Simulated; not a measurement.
# YB2: equation of state

An exercise on one series of results from a longer session: the logs are not shown, and one member is left open.

Program: an electronic-structure code. Level of theory: DFT PBEsol, scalar-relativistic. These are calculated values, not measurements.

## The starting structure

It takes space group P6/mmm (No. 191, hexagonal). The conventional cell has a = 3.304 Å, b = 3.304 Å, c = 3.846 Å, α = 90.00°, β = 90.00°, γ = 120.00°. Around Y (site symmetry 6/mmm) lie 12 B at 2.71 Å. Around B (site symmetry -6m2) lie 3 B at 1.91 Å and 6 Y at 2.71 Å.

As a file:

```
Y B
1.0
     3.30420    0.00000    0.00000
    -1.65210    2.86152    0.00000
     0.00000    0.00000    3.84650
Y B
1 2
Cartesian
  0.0000 0.0000 0.0000
  0.0000 1.9077 1.9232
  1.6521 0.9538 1.9232
```

Atoms are numbered in the order of the input: Y1, B2, B3.

The first run:

Contents of input.yaml:

```yaml
crystal:
  lattice:
    - [3.2595426878, 0.0, 0.0]
    - [-1.6297713439, 2.8228467724, 0.0]
    - [0.0, 0.0, 3.7945138976]
  atoms:
    - { symbol: "Y", position: [0.0, 0.0, 0.0] }
    - { symbol: B, position: [0.3333333333, 0.6666666667, 0.5] }
    - { symbol: B, position: [0.6666666667, 0.3333333333, 0.5] }
kpoints:
  mp_grid: { grid: [11, 11, 9] }
  band_path:
    path:
      - [0.0, 0.0, 0.0]
      - [0.5, 0.0, 0.0]
      - [0.3333333333, 0.3333333333, 0.0]
      - [0.0, 0.0, 0.0]
      - [0.0, 0.0, 0.5]
      - [0.5, 0.0, 0.5]
      - [0.3333333333, 0.3333333333, 0.5]
      - [0.0, 0.0, 0.5]
      - [0.5, 0.0, 0.5]
    npoints: 5
scf:
  occupations: { method: fermi_dirac, width: 0.03 }
hamiltonian:
  xc: pbesol
  pseudopotentials: { kind: all_electron, lapw: { basis_error: 0.001 } }
output:
  forces: true
  stress: true
  eigenvalues: true
```

On the command line:

```sh
dft run input.yaml --threads 1 --pin off --max-ram 4096MiB --backend cpu --events-out ev --progress --plain --runs-dir out
```

Steps of the session up to this table: Volume × 0.96, LAPW; Volume × 0.96, PAW; Volume × 0.96, crystal datasets; Volume × 0.99, LAPW; Volume × 0.99, PAW; Volume × 0.99, crystal datasets; Volume × 1.02, LAPW; Volume × 1.02, PAW; Volume × 1.02, crystal datasets; Volume × 1.06, LAPW; Volume × 1.06, PAW; Volume × 1.06, crystal datasets.

One of the session's tables, all rows but one given; the rest of the session is left out.

It belongs to the step «The equation of state». 

```
          method  volume (Å³/atom)  pressure (GPa)
            LAPW            11.638            2.92
            LAPW            12.002           -2.43
            LAPW            12.365           -7.04
            LAPW            12.850          -12.22
             PAW            11.638            2.93
             PAW            12.002           -2.42
             PAW            12.365           -7.03
             PAW            12.850               ?
crystal datasets            11.638            2.92
crystal datasets            12.002           -2.43
crystal datasets            12.365           -7.04
crystal datasets            12.850          -12.22
```

**Question.** Estimate the row for PAW, 12.850.

As computed: pressure (GPa): -12.21. In the column «pressure (GPa)» it lies between crystal datasets, 12.850 (-12.22) and LAPW, 12.365 (-7.04).

Caveats from the session: Shape and positions are held, so a fully relaxed modulus can be lower. Warnings in the runs' records: gradients without spin orbit, crystal datasets made.

Run times: 12 timed runs behind this (inputs of 3 atoms) took 2.9 to 16 s of wall time each (median 6.4 s), on one thread of Arm Neoverse V2. The hosts were shared, and the program was a development build.
